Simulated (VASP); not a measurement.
# CsI (Fm-3m) in VASP: a series of runs

The runs below take CsI through single point, with PBEsol.

Everything below comes from runs of VASP 6.6.1. Logs are shortened: lines on timing, memory, paths and dates and some standing lists are left out, and cuts for length are marked.

### Step 1. The crystal as given

It takes space group Fm-3m (No. 225, cubic). The conventional cell has a = 7.810 Å, b = 7.810 Å, c = 7.810 Å, α = 90.00°, β = 90.00°, γ = 90.00°. Around Cs (site symmetry m-3m) lie 6 I at 3.91 Å. I (site symmetry m-3m) is surrounded by 6 Cs at 3.91 Å.

The cell comes from a database or a generator and needn't be the stable form of this composition.

### Step 2. Single point, PBEsol

File INCAR:

```
SYSTEM = CsI
ADDGRID = .True. ; ALGO = Normal
EDIFF = 1E-6 ; ENCUT = 460
GGA = PS ; ISIF = 2
ISMEAR = 0 ; LASPH = .True.
LCHARG = .False. ; LREAL = .False.
LWAVE = .False. ; NELM = 100
PREC = Accurate ; SIGMA = 0.05
```

File KPOINTS:

```
k-points
0
Gamma
  4 4 4
  0 0 0
```

File POSCAR:

```
CsI
1.0
    0.0000000000      3.9050812520      3.9050812520
    3.9050812520      0.0000000000      3.9050812520
    3.9050812520      3.9050812520      0.0000000000
Cs I
1 1
Direct
    0.0000000000      0.0000000000      0.0000000000
    0.5000000000      0.5000000000      0.5000000000
```

Potentials or basis: VASP PAW PBE potentials, release 64 (Cs_sv, I).

Launch:

```console
$ cat potpaw_PBE.64/Cs_sv/POTCAR potpaw_PBE.64/I/POTCAR > POTCAR
$ mpirun -np 1 vasp_std > vasp.out
```

OUTCAR:

```text
SYSTEM = CsI
   EDIFF = 1E-6
   ENCUT = 460
   GGA = PS
   ISIF = 2
   ISMEAR = 0
   LASPH = .True.
   LREAL = .False.
   NELM = 100
   PREC = Accurate

 Found      8 irreducible k-points:

 Following reciprocal coordinates:
            Coordinates               Weight
  0.000000  0.000000  0.000000      1.000000
  0.250000  0.000000  0.000000      8.000000
  0.500000  0.000000  0.000000      4.000000
  0.250000  0.250000  0.000000      6.000000
  0.500000  0.250000  0.000000     24.000000
 -0.250000  0.250000  0.000000     12.000000
   k-points           NKPTS =      8   k-points in BZ     NKDIM =      8   number of bands    NBANDS=     12
   number of dos      NEDOS =    301   number of ions     NIONS =      2
   total plane-waves  NPLWV =  64000
   dimension x,y,z NGX =    40 NGY =   40 NGZ =   40
   dimension x,y,z NGXF=    80 NGYF=   80 NGZF=   80
   ions per type =               1   1
   NGX,Y,Z   is equivalent  to a cutoff of  12.04, 12.04, 12.04 a.u.
   NGXF,Y,Z  is equivalent  to a cutoff of  24.08, 24.08, 24.08 a.u.
 SYSTEM =  CsI
   PREC   = accura    normal or accurate (medium, high low for compatibility)
   ISTART =      0    job   : 0-new  1-cont  2-samecut
   ICHARG =      2    charge: 1-file 2-atom 10-const
   ISPIN  =      1    spin polarized calculation?
   LNONCOLLINEAR =      F non collinear calculations
   LSORBIT =      F    spin-orbit coupling
   LASPH  =      T    aspherical Exc in radial PAW
   ENCUT  =  460.0 eV  33.81 Ry    5.81 a.u.   9.66  9.66  9.66*2*pi/ulx,y,z
   NELM   =    100;   NELMIN=  2; NELMDL= -5     # of ELM steps
   EDIFF  = 0.1E-05   stopping-criterion for ELM
   LREAL  =      F    real-space projection
   EDIFFG = 0.1E-04   stopping-criterion for IOM
   NSW    =      0    number of steps for IOM
   IBRION =     -1    ionic relax: 0-MD 1-quasi-New 2-CG
   NFREE  =      0    steps in history (QN), initial steepest desc. (CG)
   ISIF   =      2    stress and relaxation
   ISYM   =      2    0-nonsym 1-usesym 2-fastsym
   POTIM  = 0.5000    time-step for ionic-motion
   TEBEG  =    0.0;   TEEND  =   0.0 temperature during run
   PSTRESS=    0.0 pullay stress
   NELECT =      16.0000    total number of electrons
   NUPDOWN=      -1.0000    fix difference up-down
   EMIN   =  10.00;   EMAX   =-10.00  energy-range for DOS
   EFERMI =   0.00;   METHOD = LEGACY
   ISMEAR =     0;   SIGMA  =   0.05  broadening in eV -4-tet -1-fermi 0-gaus
   EFERMI_NEDOS =   21; number of points for ismear=-14 and -15
   IALGO  =     38    algorithm
   IMIX   =      4    mixing-type and parameters
     AMIX     =   0.40;   BMIX     =  1.00
     AMIX_MAG =   1.60;   BMIX_MAG =  1.00
  volume/ion in A,a.u.               =      59.55       401.87
  Fermi-wavevector in a.u.,A,eV,Ry     =   0.838445  1.584432  9.564767  0.702991
  Thomas-Fermi vector in A             =   1.952501
   LORBIT       =      0    0 simple, 1 ext, 2 COOP (PROOUT), +10 PAW based schemes
   GGA     = PS    functional components
   LHFCALC =     F    Hartree Fock is set to
   AEXX    =    0.0000 exact exchange contribution
   IVDW    =     0    specifies the selected vdW correction
   LEPSILON=     F    determine dielectric tensor
   LRPA    =     F    only Hartree local field effects (RPA)
 non-spin polarized calculation
 Gauss-broadening in eV      SIGMA  =   0.05
  energy-cutoff  :      460.00
  volume of cell :      119.10
 maximum number of plane-waves:      2698
 NGX is ok and might be reduce to    40
   NGX = 19   NGY = 19   NGZ = 19

 number of electron      16.0000000 magnetization

 Free energy of the ion-electron system (eV)
  ---------------------------------------------------
  ext. energy  EPLUGINS =         0.00000000
  ---------------------------------------------------
  free energy    TOTEN  =        -5.75460124 eV

  energy without entropy =       -5.75460124  energy(sigma->0) =       -5.75460124

 E-fermi :  -0.6061     XC(G=0):  -6.8743

 val. band max:       -0.8506405333   @ k =   0.0000   0.0000   0.0000
 cond. band min:       2.9256461758   @ k =   0.0000   0.0000   0.0000
 fundamental gap:      3.7762867091
 Fermi energy:        -0.6061189664

 k-point     1 :       0.0000    0.0000    0.0000
  band No.  band energies     occupation
      1     -20.7961      2.00000
      2     -11.0687      2.00000
      3      -7.5754      2.00000
      4      -7.5754      2.00000
      5      -7.5754      2.00000
      6      -0.8506      2.00000
      7      -0.8506      2.00000
      8      -0.8506      2.00000
      9       2.9256      0.00000
     10       4.7637      0.00000
     11       4.7637      0.00000
     12       4.7637      0.00000

 k-point     2 :       0.2500    0.0000    0.0000
  band No.  band energies     occupation
      1     -20.7923      2.00000
      2     -11.0877      2.00000
      3      -7.5771      2.00000
      4      -7.5771      2.00000
      5      -7.5556      2.00000
      6      -1.2970      2.00000
      7      -1.0270      2.00000
      8      -1.0270      2.00000
      9       3.9762      0.00000
     10       4.7976      0.00000
     11       5.3310      0.00000
     12       5.3310      0.00000

 k-point     3 :       0.5000    0.0000    0.0000
  band No.  band energies     occupation
      1     -20.7886      2.00000
      2     -11.1065      2.00000
      3      -7.5788      2.00000
      4      -7.5788      2.00000
      5      -7.5361      2.00000
      6      -1.6408      2.00000
      7      -1.1860      2.00000
      8      -1.1860      2.00000
      9       4.9079      0.00000
     10       5.4204      0.00000
     11       6.4658      0.00000
     12       6.4658      0.00000

 k-point     4 :       0.2500    0.2500    0.0000
  band No.  band energies     occupation
      1     -20.7912      2.00000
      2     -11.0741      2.00000
      3      -7.6077      2.00000
      4      -7.6077      2.00000
      5      -7.5732      2.00000
      6      -1.3515      2.00000
      7      -0.9180      2.00000
      8      -0.9180      2.00000
      9       3.9427      0.00000
     10       4.0263      0.00000
     11       5.6460      0.00000
     12       5.9487      0.00000

 k-point     5 :       0.5000    0.2500    0.0000
  band No.  band energies     occupation
      1     -20.7876      2.00000
      2     -11.0728      2.00000
      3      -7.6540      2.00000
      4      -7.6100      2.00000
      5      -7.5944      2.00000
      6      -1.3544      2.00000
      7      -1.1289      2.00000
      8      -1.0697      2.00000
      9       4.2765      0.00000
     10       5.2065      0.00000
     11       6.3631      0.00000
     12       6.5323      0.00000

 k-point     6 :      -0.2500    0.2500    0.0000
  band No.  band energies     occupation
      1     -20.7887      2.00000
      2     -11.0865      2.00000
      3      -7.6483      2.00000
      4      -7.5795      2.00000
      5      -7.5508      2.00000
      6      -1.4824      2.00000
      7      -1.1703      2.00000
      8      -1.0193      2.00000
      9       4.7588      0.00000
     10       4.8704      0.00000
     11       5.7879      0.00000
     12       5.9551      0.00000

 [... further k-points ...]
[... 5 lines left out ...]
  --------------------------------------------------------------------------------------
  -------------------------------------------------------------------------------------
  Total       -0.3946399     -0.3946399     -0.3946399      0.0000000      0.0000000     -0.0000000
  in kB       -5.3087385     -5.3087385     -5.3087385      0.0000000      0.0000000     -0.0000000
  external PRESSURE =      -5.3087385 kB  Pullay stress =       0.0000000 kB

 VOLUME and BASIS-vectors are now :
 -----------------------------------------------------------------------------
  energy-cutoff  :      460.00
  volume of cell :      119.10
      direct lattice vectors                 reciprocal lattice vectors
     0.000000000  3.905081252  3.905081252    -0.128038309  0.128038309  0.128038309
     3.905081252  0.000000000  3.905081252     0.128038309 -0.128038309  0.128038309
     3.905081252  3.905081252  0.000000000     0.128038309  0.128038309 -0.128038309

 POSITION                                       TOTAL-FORCE (eV/Angst)
 -----------------------------------------------------------------------------------
      0.00000      0.00000      0.00000         0.000000     -0.000000     -0.000000
      3.90508      3.90508      3.90508        -0.000000      0.000000      0.000000
 -----------------------------------------------------------------------------------
    total drift:                                0.000000     -0.000000     -0.000000

  FREE ENERGIE OF THE ION-ELECTRON SYSTEM (eV)
  ---------------------------------------------------
  free  energy   TOTEN  =        -5.7546012379 eV

  energy  without entropy=       -5.7546012379  energy(sigma->0) =       -5.75460124
```

Run time: 13 s. Hardware: 1 thread of AMD EPYC 9R45 (Zen 5), shared host; peak memory 0.33 GiB.

These settings aren't checked as converged: the numbers below hold their error.

Results:

```
Free energy            : -5.7546 eV
Pressure               : -0.5 GPa
Band gap on the k mesh : 3.78 eV, direct
```

Caveat: the PAW data sets were made with another functional, which shifts forces and pressure a little; spin-orbit coupling is left out, which moves the levels of the heavy elements.

### Step 3. Single point, PBEsol

INCAR is that of step 2.

KPOINTS is that of step 2.

File POSCAR:

```
CsI
1.0
    0.0000000000      3.9050812520      3.9050812520
    3.9050812520      0.0000000000      3.9050812520
    3.9050812520      3.9050812520      0.0000000000
Cs I
1 1
Direct
    0.0068730000      0.0052240000      0.0037130000
    0.4739350000      0.5114000000      0.5078310000
```

Potentials or basis: VASP PAW PBE potentials, release 64 (Cs_sv, I).

Launch:

```console
$ cat potpaw_PBE.64/Cs_sv/POTCAR potpaw_PBE.64/I/POTCAR > POTCAR
$ mpirun -np 1 vasp_std > vasp.out
```

Run time: 28 s. Hardware: 1 thread of AMD EPYC 9R45 (Zen 5), shared host; peak memory 0.34 GiB.

These settings aren't checked as converged: the numbers below hold their error.

What came out:

| Item | Value |
| --- | --- |
| Free energy | -5.7465 eV |
| Pressure | -0.5 GPa |
| Largest force | 0.103 eV/Å |
| Band gap on the k mesh | 3.78 eV, direct |

Caveat: the PAW data sets were made with another functional, which shifts forces and pressure a little; spin-orbit coupling is left out, which moves the levels of the heavy elements.

### Step 4. Single point, PBEsol

File INCAR:

```
SYSTEM = CsI
ADDGRID = .False. ; ALGO = Normal
EDIFF = 1E-6 ; ENCUT = 460
GGA = PS ; ISIF = 2
ISMEAR = 0 ; LASPH = .False.
LCHARG = .False. ; LREAL = .False.
LWAVE = .False. ; NELM = 100
PREC = Accurate ; SIGMA = 0.05
```

KPOINTS is that of step 3.

File POSCAR:

```
CsI
1.0
    0.0000000000      3.9050812520      3.9050812520
    3.9050812520      0.0000000000      3.9050812520
    3.9050812520      3.9050812520      0.0000000000
Cs I
1 1
Direct
    0.0000000000      0.0000000000      0.0000000000
    0.5000000000      0.5000000000      0.5000000000
```

Launch:

```console
$ cat potpaw_PBE.64/Cs_sv/POTCAR potpaw_PBE.64/I/POTCAR > POTCAR
$ mpirun -np 1 vasp_std > vasp.out
```

Wall time 6.8 s (1 thread of AMD EPYC 9R45 (Zen 5), shared host); peak memory 0.2 GiB.

These settings aren't checked as converged: the numbers below hold their error.

What came out:

```
Free energy            : -5.7546 eV
Pressure               : -0.5 GPa
Band gap on the k mesh : 3.78 eV, direct
```

Caveat: the PAW data sets were made with another functional, which shifts forces and pressure a little; spin-orbit coupling is left out, which moves the levels of the heavy elements.

### Step 5. Single point, PBEsol

INCAR is that of step 4.

KPOINTS is that of step 4.

File POSCAR:

```
CsI
1.0
    0.0000000000      3.9050812520      3.9050812520
    3.9050812520      0.0000000000      3.9050812520
    3.9050812520      3.9050812520      0.0000000000
Cs I
1 1
Direct
    0.0068730000      0.0052240000      0.0037130000
    0.4739350000      0.5114000000      0.5078310000
```

Potentials or basis: VASP PAW PBE potentials, release 64 (Cs_sv, I).

Launch:

```console
$ cat potpaw_PBE.64/Cs_sv/POTCAR potpaw_PBE.64/I/POTCAR > POTCAR
$ mpirun -np 1 vasp_std > vasp.out
```

OUTCAR:

```text
SYSTEM = CsI
   EDIFF = 1E-6
   ENCUT = 460
   GGA = PS
   ISIF = 2
   ISMEAR = 0
   LASPH = .False.
   LREAL = .False.
   NELM = 100
   PREC = Accurate

 Found     36 irreducible k-points:

 Following reciprocal coordinates:
            Coordinates               Weight
  0.000000  0.000000  0.000000      1.000000
  0.250000  0.000000  0.000000      2.000000
  0.000000  0.250000  0.000000      2.000000
  0.000000  0.000000  0.250000      2.000000
  0.250000  0.250000  0.250000      2.000000
  0.500000  0.000000  0.000000      1.000000
   k-points           NKPTS =     36   k-points in BZ     NKDIM =     36   number of bands    NBANDS=     12
   number of dos      NEDOS =    301   number of ions     NIONS =      2
[... 161 lines left out ...]
     12       6.4664      0.00000

 [... further k-points ...]
[... 5 lines left out ...]
  --------------------------------------------------------------------------------------
  -------------------------------------------------------------------------------------
  Total       -0.3923410     -0.3250551     -0.3357516      0.0048207     -0.0128965      0.0044925
  in kB       -5.2778135     -4.3726768     -4.5165676      0.0648486     -0.1734855      0.0604341
  external PRESSURE =      -4.7223526 kB  Pullay stress =       0.0000000 kB

 VOLUME and BASIS-vectors are now :
 -----------------------------------------------------------------------------
  energy-cutoff  :      460.00
  volume of cell :      119.10
      direct lattice vectors                 reciprocal lattice vectors
     0.000000000  3.905081252  3.905081252    -0.128038309  0.128038309  0.128038309
     3.905081252  0.000000000  3.905081252     0.128038309 -0.128038309  0.128038309
     3.905081252  3.905081252  0.000000000     0.128038309  0.128038309 -0.128038309

 POSITION                                       TOTAL-FORCE (eV/Angst)
 -----------------------------------------------------------------------------------
      0.03490      0.04134      0.04724         0.025014     -0.073422     -0.067666
      3.98018      3.83388      3.84781        -0.025014      0.073422      0.067666
 -----------------------------------------------------------------------------------
    total drift:                                0.000024      0.000011     -0.000002

  FREE ENERGIE OF THE ION-ELECTRON SYSTEM (eV)
  ---------------------------------------------------
  free  energy   TOTEN  =        -5.7464872678 eV

  energy  without entropy=       -5.7464872678  energy(sigma->0) =       -5.74648727
```

OSZICAR:

```text
N       E                     dE             d eps       ncg     rms          rms(c)
DAV:   1     0.935575815329E+02    0.93558E+02   -0.55750E+03   864   0.974E+02
DAV:   2     0.276270438108E+01   -0.90795E+02   -0.84343E+02  1248   0.157E+02
DAV:   3    -0.574491477609E+01   -0.85076E+01   -0.84841E+01  1100   0.565E+01
DAV:   4    -0.588454511314E+01   -0.13963E+00   -0.13959E+00  1064   0.896E+00
DAV:   5    -0.588649663204E+01   -0.19515E-02   -0.19514E-02  1100   0.111E+00    0.141E+00
DAV:   6    -0.574860062859E+01    0.13790E+00   -0.20035E-01   988   0.196E+00    0.101E+00
DAV:   7    -0.573365276786E+01    0.14948E-01   -0.14403E-01  1056   0.168E+00    0.584E-01
DAV:   8    -0.574465082530E+01   -0.10998E-01   -0.13063E-02   960   0.707E-01    0.750E-02
DAV:   9    -0.574625928554E+01   -0.16085E-02   -0.23382E-03  1072   0.267E-01    0.778E-02
DAV:  10    -0.574645877812E+01   -0.19949E-03   -0.21112E-04  1004   0.894E-02    0.169E-02
DAV:  11    -0.574648003848E+01   -0.21260E-04   -0.87065E-05  1036   0.501E-02    0.716E-03
DAV:  12    -0.574648704307E+01   -0.70046E-05   -0.10642E-05   992   0.212E-02    0.561E-03
DAV:  13    -0.574648726783E+01   -0.22476E-06   -0.76507E-07   824   0.464E-03
   1 F= -.57464873E+01 E0= -.57464873E+01  d E =-.599819E-11
```

stdout:

```text
POSCAR found type information on POSCAR CsI
 POSCAR found :  2 types and       2 ions
 scaLAPACK will be used
 -----------------------------------------------------------------------------
|                                                                             |
|                                                                             |
|     You enforced a specific xc type in the INCAR file but a different       |
|     I HOPE YOU KNOW WHAT YOU ARE DOING!                                     |
|                                                                             |
 -----------------------------------------------------------------------------

 LDA part: xc-table for (Slater+PW92), standard interpolation
 POSCAR, INCAR and KPOINTS ok, starting setup
 FFT: planning ... GRIDC
 FFT: planning ... GRID_SOFT
 FFT: planning ... GRID
 WAVECAR not read
 entering main loop
```

It took 22 s on 1 thread of AMD EPYC 9R45 (Zen 5), shared host; peak memory 0.22 GiB.

These settings aren't checked as converged: the numbers below hold their error.

Results:

```
Free energy            : -5.7465 eV
Pressure               : -0.5 GPa
Largest force          : 0.103 eV/Å
Band gap on the k mesh : 3.78 eV, direct
```

Caveat: the PAW data sets were made with another functional, which shifts forces and pressure a little; spin-orbit coupling is left out, which moves the levels of the heavy elements.
